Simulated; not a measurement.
A run on Ti2O that went wrong

Someone meant to compute Ti2O with r2SCAN, plane waves and PAW and wrote this input.

```yaml
crystal:
  lattice:
    - [2.9193980238, 0.0, 0.0]
    - [-1.4596990119, 2.5282728524, 0.0]
    - [0.0, 0.0, 4.713]
  atoms:
    - { symbol: Ti, position: [0.6666666667, 0.3333333333, 0.27874] }
    - { symbol: Ti, position: [0.3333333333, 0.6666666667, 0.72126] }
    - { symbol: O, position: [0.0, 0.0, 0.0] }
basis:
  ecutwfc: 90
kpoints:
  mp_grid: { grid: [18, 18, 10] }
hamiltonian:
  xc: r2scan
scf:
  occupations: { method: gaussian, width: 0.1 }
  max_iter: 71
output:
  forces: true
  stress: true
  eigenvalues: true
```

Command:

```bash
dft run input.yaml --threads 1 --pin off --max-ram 2560MiB --backend cpu --events-out ev --progress --plain --runs-dir out
```

Output, shortened (HF is the Harris–Foulkes energy, dr2 the density residual in eV):

```text
Crystal: 3 atoms, lattice volume = 34.787 Å³
Basis set: ecut = 90 eV, 67 PW (Γ), exchange–correlation on 40×40×60 points (64 copies of the dense FFT grid, shifted against one another)
Bands: 19, of which v1, the nominal top of the filled ones, is band 15 counted from 1 (14 counted from 0)
Symmetry: 12 space group operations
Space group: P-3m1 (ITA 164), of the structure as read, at distance tolerance 3.3e-5 Å
k-points: 330 of 3240
PAW frozen core: Ti, regenerated for the run's functional (the file was generated under x = pbe(κ = 0.804, μ = 0.2195), c = pbe(β = 0.0667))
PAW frozen core: O, regenerated for the run's functional (the file was generated under x = pbe(κ = 0.804, μ = 0.2195), c = pbe(β = 0.0667))
Initial density: superposition of atomic densities, corrected by the library's trained network
SCF iter   1: HF=-5375.831702 eV  Δρ=7.16e-1  dr2=1.18e2  dr2_τ=1.27e1
SCF iter   2: HF=-5322.865525 eV  Δρ=4.29e-1  dr2=4.36e1  dr2_τ=9.53e-1
SCF iter   3: HF=-5294.475880 eV  Δρ=6.26e-2  dr2=3.31e0  dr2_τ=1.34e-1
SCF iter   4: HF=-5293.820077 eV  Δρ=2.07e-2  dr2=5.37e-1  dr2_τ=1.13e-2
   ...
SCF iter   7: HF=-5293.814420 eV  Δρ=2.93e-4  dr2=2.00e-5  dr2_τ=1.19e-6
SCF iter   8: HF=-5293.814438 eV  Δρ=5.42e-5  dr2=8.48e-7  dr2_τ=1.71e-8
SCF iter   9: F=-5293.814438 eV  HF=-5293.814438 eV  Δρ=3.03e-6  dr2=2.16e-9  dr2_τ=1.41e-10
SCF 1 converged in 9 iterations: F = -5293.814438 eV  dr2 = 2.16e-9
SCF converged after 9 iterations
Free energy (F): -5293.814438 eV
E sigma→0 (E₀):  -5293.810717 eV
Entropy (-TS):   -0.007442 eV (-2.481 meV/atom)
Fermi energy:    21.191693 eV
--- Forces (eV/Å), atoms counted from 1 ---
  atom   1  Ti    -0.00000000     0.00000000    -9.92851328
  atom   2  Ti     0.00000000    -0.00000000     9.92851328
  atom   3  O      0.00000000     0.00000000     0.00000000
--- Stress (GPa, compression-positive) ---
       53.299234       0.000000      -0.000000
        0.000000      53.299234      -0.000000
       -0.000000       0.000000       6.996231
  P = ⅓ Tr σ = 37.8649 GPa (378.649 kbar)
```

**Question.** Which fault does the input hold?
A. A functional's name that the program doesn't know
B. An atom listed twice
C. A cutoff far under the potentials' need
D. Spin-orbit coupling without non-collinear spin
E. One k-point for a metal

**Answer.** C. The plane waves can't represent the pseudo-wavefunctions. The cure is the recommended cutoff.

Fix (which also takes the iteration limit of the reference run):

```diff
 basis:
-  ecutwfc: 90
+  ecutwfc: 500
 scf:
-  max_iter: 71
```

The mended run converges, with a pressure of 9.02 GPa, a largest force of 1.049 eV/Å. The faulty run's energy lay 95.60 eV per atom higher.

Time of the mended run: 14 s on 1 thread of Intel(R) Xeon(R) 6975P-C (Granite Rapids), with other jobs on the host, peak memory 0.6 GiB.